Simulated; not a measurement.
# WS2 (Tungstenite) (P6_3/mmc): settings compared

One crystal, WS2 (Tungstenite), is run at these levels: PBE, RPBE+D3(BJ); tasks: single point, relaxation of cell and atoms.

All numbers are computed with an electronic-structure code; they aren't measurements. Logs are shortened: lines on timing, memory, paths and dates and some standing lists are left out, and cuts for length are marked.

### Step 1. The crystal as given

Symmetry: P6_3/mmc, No. 194, hexagonal system. Conventional cell: a = 3.180 Å, b = 3.180 Å, c = 12.500 Å, α = 90.00°, β = 90.00°, γ = 120.00°. W (site symmetry -6m2) is surrounded by 6 S at 2.41 Å. S (site symmetry 3m) has 3 W at 2.41 Å as nearest neighbours.

### Step 2. Single point, PBE

Contents of input.yaml:

```yaml
crystal:
  lattice:
    - [3.18, 0.0, 0.0]
    - [-1.59, 2.753960784, 0.0]
    - [0.0, 0.0, 12.5]
  atoms:
    - { symbol: W, position: [0.6666666667, 0.3333333333, 0.75] }
    - { symbol: W, position: [0.3333333333, 0.6666666667, 0.25] }
    - { symbol: S, position: [0.6666666667, 0.3333333333, 0.375] }
    - { symbol: S, position: [0.3333333333, 0.6666666667, 0.875] }
    - { symbol: S, position: [0.6666666667, 0.3333333333, 0.125] }
    - { symbol: S, position: [0.3333333333, 0.6666666667, 0.625] }
hamiltonian:
  xc: pbe
  pseudopotentials: { kind: paw }
kpoints:
  mp_grid: { grid: [10, 10, 3] }
scf:
  occupations: { method: gaussian, width: 0.014 }
output:
  forces: true
  stress: true
  eigenvalues: true
```

Potentials or basis: built-in PAW.

Command:

```sh
$ dft run input.yaml --threads 2 --pin off --max-ram 5632MiB --backend cpu --events-out ev --progress --plain --runs-dir out
```

What it wrote:

```text
Warning: RAYON_NUM_THREADS=2 ignored (pool sized by the plan → 2); use --threads N
Engine: dft, x86_64-unknown-linux-gnu
Pseudopotentials: kind: paw
Pseudopotential: W, paw, valence charge 14, recommended cutoff 420 eV (normal), W.paw
Pseudopotential: S, paw, valence charge 6, recommended cutoff 420 eV (normal), S.paw
Functional definition: PBE
  parameter kappa = 0.804
  parameter beta = 0.06672455060314922
  exchange = pbe_x(kappa = kappa, mu = beta*pi^2/3)
  correlation = pbe_c(beta = beta)
Crystal: 6 atoms, lattice volume = 109.470 Å³
Basis set: ecut = 420 eV, 2129 PW (Γ), exchange–correlation on 48×48×180 points (8 copies of the dense FFT grid, shifted against one another)
Bands: 32, of which v1, the nominal top of the filled ones, is band 26 counted from 1 (25 counted from 0)
Symmetry: 24 space group operations
Space group: P63/mmc (ITA 194), of the structure as read, at distance tolerance 4.8e-5 Å
k-points: 28 of 300
Non-local potential: W, projectors of the file, l = 0: 3, l = 1: 2, l = 2: 2, l = 3: 1
Non-local potential: S, projectors of the file, l = 0: 2, l = 1: 2, l = 2: 2
PAW form: soft (Blöchl's): semilocal exchange-correlation on the pseudo side does not see the compensation charge
PAW one-centre angular grid: W, 590 points (default); XC on 64 Gauss nodes
PAW one-centre angular grid: S, 110 points (default); XC on 64 Gauss nodes
Initial density: superposition of atomic densities (neutral atoms: chi_scale 0, normalization atom), corrected by the library's trained network
Initial wavefunctions: pseudopotential atomic-orbital guess
Functional: x = pbe(κ = 0.804, μ = 0.2195149727645171), c = pbe(β = 0.06672455060314922)
SCF iter   1: F=—  HF=-24382.791118 eV  |F-HF|=—  |Δ(HF+E_count)|=         —  Δρ=5.08e-3  dr2=1.58e-2  ethr=1.77e-3  ⟨swp⟩=6.7  Hψ=4242  notcnv=0
preconditioner: auto → Resta (q_TF=auto, 2.410 Å⁻¹)  ε∞=7.5  [insulator: Δε(μ)=1.113 eV  Ē_g=8.375 eV  σ=0.014 eV  W_gap=1.00  n_scr=26 (ndim 8)  ℏωp=21.3 eV  f_vac=0.025  D(μ)=0.00/eV (n_scr^D=0)  ε∞_Penn≈7.5]
SCF iter   2: F=—  HF=-24382.795645 eV  |F-HF|=—  |Δ(HF+E_count)|=   4.53e-3  Δρ=2.71e-3  dr2=2.07e-3  ethr=3.04e-5  ⟨swp⟩=2.4  Hψ=1573  notcnv=0  defer=38
SCF iter   3: F=—  HF=-24382.799403 eV  |F-HF|=—  |Δ(HF+E_count)|=   3.76e-3  Δρ=1.17e-3  dr2=4.38e-4  ethr=3.99e-6  ⟨swp⟩=2.1  Hψ=1386  notcnv=0  defer=38
SCF iter   4: F=—  HF=-24382.800319 eV  |F-HF|=—  |Δ(HF+E_count)|=   9.16e-4  Δρ=6.44e-5  dr2=5.55e-6  ethr=8.41e-7  ⟨swp⟩=2.0  Hψ=1438  notcnv=0  defer=38
SCF iter   5: F=—  HF=-24382.800337 eV  |F-HF|=—  |Δ(HF+E_count)|=   1.78e-5  Δρ=1.40e-5  dr2=2.53e-7  ethr=1.07e-8  ⟨swp⟩=2.1  Hψ=1446  notcnv=0  defer=38
SCF iter   6: F=-24382.800337 eV  HF=-24382.800337 eV  |F-HF|=1.38e-8  |Δ(HF+E_count)|=   4.21e-8  Δρ=4.91e-6  dr2=3.34e-8  ethr=1.92e-10  ⟨swp⟩=9.0  Hψ=3726  notcnv=0
SCF 1 converged in 6 iterations: F = -24382.800337 eV  dr2 = 3.34e-8
SCF converged after 6 iterations
Free energy (F): -24382.800337 eV
Harris-Foulkes:  -24382.800337 eV  (|F-HF|=1.38e-8)
Internal energy: -24382.800337 eV  (E = F + TS)
E sigma→0 (E₀):  -24382.800337 eV
Fermi energy:    11.825498 eV
--- Per-component energies (eV) ---
  E_band       = -396.018539
  E_kinetic    = 1332.605993
  E_local      = -3640.447664  (includes V_loc(G=0)·N_el)
  E_nonlocal   = 114.706504
  E_hartree    = 1448.733763
  E_xc         = -924.382335
  E_vxc        = -830.173345  (∫ρ·V_xc dr)
  E_paw        = -19526.253362  (= ΣΔE_a)
  E_vpaw       = -270.179412  (= ΣTr[D̂ρ^β])
  E_aug_tail   = -0.000119  (compensation charges beyond the density's cutoff)
  E_ewald      = -3187.763116
  E_smearing   = -0.000000  (= −TS)
  E_closure    = -0.000000  (closes the sum)
  Σ components = -24382.800337   (vs F -24382.800337, Δ=0.00e0)
--- Forces (eV/Å), atoms counted from 1 ---
  atom   1  W      0.00000000    -0.00000000     0.00000000
  atom   2  W      0.00000000     0.00000000    -0.00000000
  atom   3  S     -0.00000000    -0.00000000     0.12905985
  atom   4  S     -0.00000000     0.00000000     0.12905985
  atom   5  S     -0.00000000    -0.00000000    -0.12905985
  atom   6  S     -0.00000000     0.00000000    -0.12905985
  max |Σ_I F_I| component: 2.78e-17 eV/Å
--- Stress (GPa, compression-positive) ---
        1.663245      -0.000000      -0.000000
        0.000000       1.663245      -0.000000
       -0.000000      -0.000000       3.501152
  P = ⅓ Tr σ = 2.2759 GPa (22.759 kbar)
--- Band table (eV; the first three rows and the last of 28) ---
  k-point 0: bands = ["-63.3085", "-63.3085", "-27.5913", "-27.5912", "-27.4383", "-27.4383", "-27.4383", "-27.4383", "-4.2700", "-4.0861", "-2.6973", "-2.3427", "3.7891", "4.7017", "7.6068", "7.7288", "7.7288", "7.7403", "7.7403", "8.9567", "8.9567", "8.9992", "8.9992", "9.6946", "10.1737", "11.2656", "13.5107", "13.5107", "13.5185", "13.5185", "13.6079", "13.6079"]
  k-point 1: bands = ["-63.3085", "-63.3085", "-27.5913", "-27.5912", "-27.4383", "-27.4383", "-27.4383", "-27.4383", "-4.2298", "-4.1388", "-2.6040", "-2.4277", "3.9804", "4.4248", "7.7316", "7.7316", "7.7373", "7.7373", "8.0392", "8.9442", "8.9673", "8.9673", "8.9886", "8.9886", "10.7149", "11.1336", "13.5083", "13.5083", "13.5097", "13.5097", "13.6522", "13.6522"]
  k-point 2: bands = ["-63.3069", "-63.3068", "-27.5853", "-27.5853", "-27.4713", "-27.4713", "-27.4460", "-27.4460", "-4.1055", "-3.9219", "-2.6300", "-2.2909", "3.9850", "4.8956", "7.3084", "7.3313", "7.3322", "7.8859", "7.9044", "8.3736", "8.7023", "8.7504", "9.0320", "9.8829", "10.1730", "10.9559", "13.2915", "13.3817", "13.4521", "13.4725", "13.5330", "13.6279"]
  k-point 27: bands = ["-63.2896", "-63.2896", "-27.7055", "-27.7055", "-27.6336", "-27.6336", "-27.5218", "-27.5218", "-1.7985", "-1.7789", "-1.6481", "-1.6287", "4.8732", "4.9332", "5.0550", "5.0805", "6.2999", "6.3055", "6.6180", "6.7120", "7.3134", "7.4485", "8.2868", "8.4168", "10.4179", "10.4961", "12.6291", "12.6394", "13.7172", "14.1611", "14.4793", "14.5797"]
```

Run time: 4.9 s. Hardware: 2 threads of Intel Xeon at 2.50GHz (Skylake/Cascade Lake), shared host; peak memory 0.43 GiB.

Results:

| Property | Result |
| --- | --- |
| Free energy | -24382.8003 eV |
| Pressure | 2.3 GPa |
| Largest force | 0.129 eV/Å |
| Band gap on the k mesh | 1.12 eV, indirect (least direct gap 2.09 eV) |

Forces in eV/Å, atoms in the order of the input:
```
W    0.000  0.000  0.000
W    0.000  0.000  0.000
S    0.000  0.000  0.129
S    0.000  0.000  0.129
S    0.000  0.000 -0.129
S    0.000  0.000 -0.129
```

Caveat: odd divisions of the mesh miss points on the zone boundary, where band edges often lie, so the gap on the mesh can be too wide; spin-orbit coupling is left out, which moves the levels of the heavy elements; this functional lacks dispersion, which binds the layers, so the pressure and a relaxed spacing across them are unreliable. A k mesh can miss the band edges.

### Step 3. Relaxation of cell and atoms, RPBE+D3(BJ)

Edit input.yaml of step 2 so:

```diff
@@ -13,4 +13,5 @@
 hamiltonian:
-  xc: pbe
+  xc: rpbe
   pseudopotentials: { kind: paw }
+  dispersion: d3bj
 kpoints:
@@ -18,3 +19,3 @@
 scf:
-  occupations: { method: gaussian, width: 0.014 }
+  occupations: { method: fermi_dirac, width: 0.05 }
 output:
@@ -22,2 +23,9 @@
   stress: true
-  eigenvalues: true
+  write_density: true
+  write_potential: true
+  elf: true
+  volumetric_format: npy
+relax:
+  f_tol: 0.01
+  max_steps: 40
+  cell: { stress_tol: 0.05 }
```

Potentials or basis: built-in PAW.

Command:

```sh
$ dft run input.yaml --threads 2 --pin off --max-ram 5632MiB --backend cpu --events-out ev --progress --plain --runs-dir out
```

Wall time 48 s (2 threads of Intel Xeon at 2.50GHz (Skylake/Cascade Lake), shared host); peak memory 0.46 GiB.

It converged, with:

```
Free energy                            : -24435.3001 eV
Relaxed volume                         : 14.62 Å³/atom
Relaxed cell                           : a = 3.004 Å, b = 3.004 Å, c = 11.229 Å, α = 90.00°, β = 90.00°, γ = 120.00°
Space group after relaxing (to 0.05 Å) : P6_3/mmc (No. 194)
Energy gained by relaxing              : 161.9 meV/atom
Ionic steps                            : 7
Pressure after relaxing                : 0.0 GPa
Band gap on the k mesh                 : 0.33 eV, indirect (least direct gap 1.72 eV)
```

Step by step:
```
step  energy change (eV)  largest force (eV/Å)  volume (Å³)
   1              0.0000                0.3298       109.47
   2             -0.6845                0.2081        98.17
   3             -0.8799                0.2530        91.95
   4             -0.9733                0.1000        87.33
   5             -0.9750                0.0069        87.56
   6             -0.9754                0.0001        87.75
   7             -0.9717                0.0002        87.75
```

Final structure:
```
W S
1.0
     3.00389    0.00000    0.00000
    -1.50195    2.60145    0.00000
     0.00000    0.00000   11.22858
W S
2 4
Cartesian
  1.5019 0.8671 8.4214
  0.0000 1.7343 2.8071
  1.5019 0.8671 4.4085
  0.0000 1.7343 10.0228
  1.5019 0.8671 1.2058
  0.0000 1.7343 6.8201
```

Levels at points of the mesh, in eV from the valence-band top:
```tsv
k point	band 24	band 25	band 26	band 27	band 28	band 29
(0.00, 0.00, 0.00)	-2.08	-0.98	0.00	2.04	2.04	2.35
(0.00, -0.50, 0.00)	-2.29	-1.97	-1.53	2.29	2.77	2.88
```

Caveat: the volume moved by over 15 %; odd divisions of the mesh miss points on the zone boundary, where band edges often lie, so the gap on the mesh can be too wide; the plane-wave basis is chosen anew once the cell has moved, so the energies of steps on either side of that aren't comparable; spin-orbit coupling is left out, which moves the levels of the heavy elements; the volume moved by -20 % from the deposited cell, more than functionals usually miss; the PAW data sets come from PBE, with cores solved anew for the run's functional, which leaves a small shift of forces and pressure. A k mesh can miss the band edges.
